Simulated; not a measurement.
A plane-wave DFT run (scalar-relativistic PAW potentials unless the input names others): input and command.

```yaml
crystal:
  lattice:
    - [0.0, 2.0544280775, 2.1071057205]
    - [2.0544280775, 0.0, 2.1071057205]
    - [2.0544280775, 2.0544280775, 0.0]
  atoms:
    - { symbol: Mg, position: [0.0, 0.0, 0.0] }
    - { symbol: O, position: [0.5, 0.5, 0.5] }
basis:
  ecutwfc: 420
kpoints:
  mp_grid: { grid: [10, 10, 10] }
hamiltonian:
  xc: pbesol
scf:
  occupations: { method: fixed }
  max_iter: 100
output:
  forces: true
  eigenvalues: true
  stress: true
```

```bash
dft run input.yaml --threads 2 --pin off --max-ram 5120MiB --backend cpu --events-out ev --progress --plain --runs-dir out
```

Abridged log:
```
Basis set: ecut = 420 eV, 331 PW (Γ), exchange–correlation on 40×40×40 points (8 copies of the dense FFT grid, shifted against one another)
Bands: 12, of which v1, the nominal top of the filled ones, is band 8 counted from 1 (7 counted from 0)
Symmetry: 16 space group operations
k-points: 102 of 1000
SCF iter   1: F=—  HF=-2475.851177 eV  |F-HF|=—  |Δ(HF+E_count)|=         —  Δρ=1.55e-2  dr2=3.34e-2  ethr=1.77e-3  ⟨swp⟩=4.8  Hψ=6392  notcnv=0  defer=193
SCF iter   2: F=—  HF=-2475.842587 eV  |F-HF|=—  |Δ(HF+E_count)|=   8.59e-3  Δρ=6.92e-3  dr2=5.32e-3  ethr=2.09e-4  ⟨swp⟩=2.1  Hψ=2510  notcnv=0  defer=202
SCF iter   3: F=—  HF=-2475.840848 eV  |F-HF|=—  |Δ(HF+E_count)|=   1.74e-3  Δρ=9.27e-4  dr2=7.74e-5  ethr=3.32e-5  ⟨swp⟩=2.0  Hψ=1791  notcnv=0  defer=204
SCF iter   4: F=—  HF=-2475.840817 eV  |F-HF|=—  |Δ(HF+E_count)|=   3.05e-5  Δρ=1.71e-4  dr2=1.92e-6  ethr=4.84e-7  ⟨swp⟩=2.0  Hψ=1657  notcnv=0  defer=164
SCF iter   5: F=-2475.840818 eV  HF=-2475.840818 eV  |F-HF|=1.20e-7  |Δ(HF+E_count)|=   1.02e-6  Δρ=3.02e-5  dr2=6.78e-8  ethr=1.20e-8  ⟨swp⟩=2.5  Hψ=2037  notcnv=0  defer=140
SCF iter   6: F=-2475.840818 eV  HF=-2475.840818 eV  |F-HF|=9.96e-11  |Δ(HF+E_count)|=   7.46e-8  Δρ=2.97e-6  dr2=5.11e-10  ethr=4.24e-10  ⟨swp⟩=4.2  Hψ=6016  notcnv=0
SCF 1 converged in 6 iterations: F = -2475.840818 eV  dr2 = 5.11e-10
SCF converged after 6 iterations
Free energy (F): -2475.840818 eV
Harris-Foulkes:  -2475.840818 eV  (|F-HF|=9.96e-11)
Internal energy: -2475.840818 eV  (E = F + TS)
E sigma→0 (E₀):  -2475.840818 eV
Fermi energy:    8.668969 eV
--- Forces (eV/Å), atoms counted from 1 ---
  atom   1  Mg     0.00000000     0.00000000     0.00000000
  atom   2  O      0.00000000     0.00000000     0.00000000
--- Stress (GPa, compression-positive) ---
       11.257005       0.000000       0.000000
        0.000000      11.257005       0.000000
        0.000000       0.000000       4.723214
  P = ⅓ Tr σ = 9.0791 GPa (90.791 kbar)
```

One setting here is unusual or wrong in general: fixed occupations typed without regard to the gap (scf.occupations: {"method": "gaussian", "width": 0.05} → {"method": "fixed"}). For this cell it did little harm to the result: the run converged in 6 SCF iterations (reference: 6) with an energy at zero smearing within 0.01 meV/atom of the reference's, pressure 9.08 GPa, largest force 0.000 eV/Å, gap on the mesh 5.08 eV. A reference run from the same start on usual settings converged with pressure 9.08 GPa, largest force 0.000 eV/Å, gap on the mesh 5.08 eV.

Time: 1.9 s on 2 threads of Intel(R) Xeon(R) Processor @ 2.50GHz (Skylake/Cascade Lake) (shared host), peak memory 0.29 GiB.